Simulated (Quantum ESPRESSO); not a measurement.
AlAs:

```
CELL_PARAMETERS angstrom
0.00000 2.83040 2.83040
2.83040 0.00000 2.83040
2.83040 2.83040 0.00000
ATOMIC_POSITIONS crystal
As 0.75000 0.75000 0.75000
Al 0.00000 0.00000 0.00000
```

Base run:

```yaml
Program: Quantum ESPRESSO 7.5
Functional: BLYP
Potentials_or_basis: PseudoDojo 0.4.1 SR PBE standard
Cutoff: 1143 eV
Density_cutoff: 4572 eV
k_mesh: 6 × 6 × 6, shifted
Occupations: fermi-dirac, width 0.05 eV
Spin: no spin polarisation
```

Its results: pressure 5.1 GPa; electronic dielectric tensor (diagonal) 8.72.

Problem. The run is repeated on the same cell with these changes: functional from BLYP to WC. What comes out?

Solution. Pressure 0.7 GPa; electronic dielectric tensor (diagonal) 9.44.

WC binds more tightly than BLYP, so the same cell stands under less pressure.

Caveats: the potentials were made for another functional, which shifts forces and pressure; the cell is more than 3 GPa from zero pressure, which shifts response properties (some runs).

Of two timed runs behind this (inputs of 2 atoms), the shorter took 13 min of wall time and the longer 14 min, on one thread of Intel Xeon at 2.5 GHz (Skylake/Cascade Lake). The hosts were shared with other jobs, which can slow a run.
